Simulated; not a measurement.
Crystal: Co3Mo.

```
CELL_PARAMETERS angstrom
3.56267 0.00000 0.00000
0.00000 3.56267 0.00000
0.00000 0.00000 3.56267
ATOMIC_POSITIONS crystal
Mo 0.00000 0.00000 0.00000
Co 0.00000 0.50000 0.50000
Co 0.50000 0.00000 0.50000
Co 0.50000 0.50000 0.00000
```

The cell comes from a database or a generator and needn't be the stable form of this composition.

Base run:

```yaml
Program: an electronic-structure code
Functional: PBEsol
Potentials_or_basis: built-in PAW
Cutoff: "420 eV (not typed: the program's choice for these potentials)"
k_mesh: 8 × 8 × 8
Occupations: fermi-dirac, width 0.05 eV
Spin: no spin polarisation
```

Its results: band gap on the k mesh none (metal or under the smearing width); pressure -5.0 GPa.

Question: The run is repeated on the same cell with these changes: spin from no spin polarisation to collinear spin, ferromagnetic start. What comes out?

Answer: Band gap on the k mesh none (metal or under the smearing width); pressure -4.8 GPa; net moment 0.50 μB per cell; site moments Mo -0.08; Co +0.21 μB.

Caveats: the PAW data sets come from PBE, with cores solved anew for the run's functional, which leaves a small shift of forces and pressure; the starting moments weren't kept (some runs).

Cost: of two timed runs behind this (PBEsol single point; inputs of 4 atoms), the shorter took 2 s of wall time and the longer 9.1 s, on 2 threads of Arm Neoverse V2. Launch command: `dft run input.yaml --threads 2 --pin off --max-ram 5632MiB --backend cpu --events-out ev --progress --plain --runs-dir out`. The hosts were shared with other jobs. The program was a development build.
